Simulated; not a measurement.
Li3Sb: pressure against volume

Li3Sb, Fm-3m, a = 6.544 Å. The structure is a COD entry; whether it is the stable form wasn't checked. The program: r2SCAN, PAW, 500 eV, Γ-centred 8×8×8 mesh on 4 atoms, Gaussian smearing 0.02 eV; no spin polarisation. Symmetry fixes shape and atoms, so the cell is only scaled; pressure is positive in compression.

| V (Å³/atom) | P (GPa) |
| --- | --- |
| 15.416 | ? |
| 15.942 | 3.80 |
| 16.468 | 2.34 |
| 16.993 | 1.09 |
| 17.519 | 0.00 |
| 18.044 | -0.94 |
| 18.570 | -1.76 |
| 19.271 | -2.67 |

Question: Take V0 = 17.519 Å³/atom, fit the third-order Birch–Murnaghan form to the other rows, and predict the missing pressure.

Answer: With the Eulerian strain f = ½[(V0/V)^(2/3) − 1] and y = P/[3f(1 + 2f)^(5/2)], the form is the line y = B0 + 1.5 B0 (B0′ − 4) f. Rows (f, y): 0.03245, 33.4; 0.02105, 33.4; 0.01027, 33.6; -0.00975, 33.8; -0.01905, 33.9; -0.03078, 33.9. Means f = 0.0006983, y = 33.667; Σ(Δf)² = 0.003004, ΣΔfΔy = -0.02788; the slope is their ratio. y = 33.67 − 9.280 f GPa, so B0 = 33.7 GPa and B0′ = 4 + 2 × (-9.280)/(3 × 33.67) = 3.82. At V = 15.416, f = 0.04450, y = 33.26 and P = 5.49 GPa. The run gave 5.50 GPa, so the fit is 0.01 GPa too low, a small miss on the scale of the series.

Wall time of the runs with 4 atoms in the input, where recorded: r2SCAN single point (7 runs), 7.2 to 9.6 s each; r2SCAN cell relaxation, 22 s. They ran on one thread of Arm Neoverse V1. This isn't a like-for-like benchmark. The hosts were shared, and the program was a development build.
